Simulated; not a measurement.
## NbRu: enthalpy against pressure

NbRu, P4/mmm, a = 3.025 Å, c = 3.382 Å. The structure is a COD entry; whether it is the stable form wasn't checked. The program: PBEsol, PAW, 420 eV, Γ-centred 14×14×12 mesh on 2 atoms, Gaussian smearing 0.10 eV; no spin polarisation. Cell and atoms are relaxed at each pressure, and no other structure is tried, so the rows at high pressure may lie past a change of phase. y is the enthalpy over the state at zero pressure; there V0 = 15.479 Å³/atom. The pressures are the targets, met within 0.02 GPa.

```
P (GPa) y (eV/atom)
   -3.0      -0.2916
    0.0       0.0000
    3.0       0.2882
    8.0            ?
   15.0       1.4105
   30.0       2.7551
   60.0       5.2917
```

Fit y = c1 P + c2 P² + c3 P³ to the other rows, say what c1 and c2 mean, and predict the missing value.

Least squares on the rows shown. y = 0.096541 P − 0.00017481 P² + 5.9509×10⁻⁷ P³. Since dH/dP = V, c1 is V0: 0.096541 eV/GPa × 160.2 = 15.466 Å³ against 15.479; c2 = −V0/(2B0) gives B0 = 276 GPa, where a Birch–Murnaghan fit to the volumes of the same runs (not shown) gives 255 GPa: a cubic over this range folds the higher terms into c2. At P = 8.0 the fit asked for gives 0.7614 eV/atom. The run gave 0.7614 eV/atom, the same to the digits shown.

The mesh isn't the same in all rows (14×14×12, 14×14×14).

Timing: 7 of the runs behind this (inputs of 2 atoms) needed 31 to 45 s of wall time each (median 37 s), on one thread of Arm Neoverse V1 or Arm Neoverse V2. For example: PBEsol cell relaxation, 37 s. Launch command of the longest: `dft run input.yaml --threads 1 --pin off --max-ram 2560MiB --backend cpu --events-out ev --progress --plain --runs-dir out`. The hosts were shared with other jobs. The program was a development build.
